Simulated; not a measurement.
Method: DFT PBE, scalar-relativistic, plane waves, PAW. All cells share a 420 eV cutoff and Γ-centred k meshes spaced at most about 0.3 Å⁻¹ (about 0.25 or finer for metals, 2π included). Spin is collinear.

Temperature and zero-point effects are left out.

Two relaxed structures of Co4Ge:

A. (parallel moments up to 1.5 μB)

```cif
data_structure
_symmetry_space_group_name_H-M 'P6/mmm'
_symmetry_Int_Tables_number 191
_cell_length_a 3.7676
_cell_length_b 3.7676
_cell_length_c 6.9835
_cell_angle_alpha 90.000
_cell_angle_beta 90.000
_cell_angle_gamma 120.000
_cell_volume 85.85
loop_
_atom_site_label
_atom_site_type_symbol
_atom_site_symmetry_multiplicity
_atom_site_Wyckoff_symbol
_atom_site_fract_x
_atom_site_fract_y
_atom_site_fract_z
_atom_site_occupancy
Ge1 Ge 1 a 0.00000 0.00000 0.00000 1
Co1 Co 2 e 0.00000 0.00000 0.67752 1
Co2 Co 2 d 0.33333 0.66667 0.50000 1
```

B. (parallel moments up to 1.6 μB)

```cif
data_structure
_symmetry_space_group_name_H-M 'F-43m'
_symmetry_Int_Tables_number 216
_cell_length_a 6.6114
_cell_length_b 6.6114
_cell_length_c 6.6114
_cell_angle_alpha 90.000
_cell_angle_beta 90.000
_cell_angle_gamma 90.000
_cell_volume 288.98
loop_
_atom_site_label
_atom_site_type_symbol
_atom_site_symmetry_multiplicity
_atom_site_Wyckoff_symbol
_atom_site_fract_x
_atom_site_fract_y
_atom_site_fract_z
_atom_site_occupancy
Ge1 Ge 4 a 0.00000 0.00000 0.00000 1
Co1 Co 16 e 0.62498 0.12498 0.87502 1
```

Question: Which form is favoured at zero pressure, and by what margin per atom?

Answer: B is lower, by 230 meV/atom. A has space group P6/mmm (No. 191), 17.2 Å³/atom and no gap on its mesh; B has space group F-43m (No. 216), 14.4 Å³/atom and no gap. Counting Co atoms around Ge (those within 1.25 times the shortest such distance or 1.15 times the sum of covalent radii), A has Ge 2 and B has Ge 12. The denser one is the lower, and pressure would at first widen the difference. Even the lower one lies +0.48 eV/atom against the reference forms of the elements (uncorrected), so neither is stable at this level. In A, around Ge lie 2 Co at 2.25 Å; Co on a site of symmetry 6mm has 1 Ge at 2.25 Å and 7 Co at 2.48–2.50 Å; Co on a site of symmetry -6m2 is surrounded by 3 Co at 2.18 Å and 6 Co at 2.50 Å. In B, Ge has 12 Co at 2.74 Å; around Co lie 6 Co at 2.34 Å and 3 Ge at 2.74 Å. Both come from invented guesses. The lowest form computed isn't among them: it has Ge and Co ordered on fcc sites, space group R-3m (No. 166), 11.8 Å³/atom, is reached from a Materials Project cell and lies 0.34 eV/atom below the best shown.

Another magnetic order may lie lower. Cells relaxed within their symmetry can be saddle points. Some candidate types were left out of the draw beforehand, so a known form may be missing.
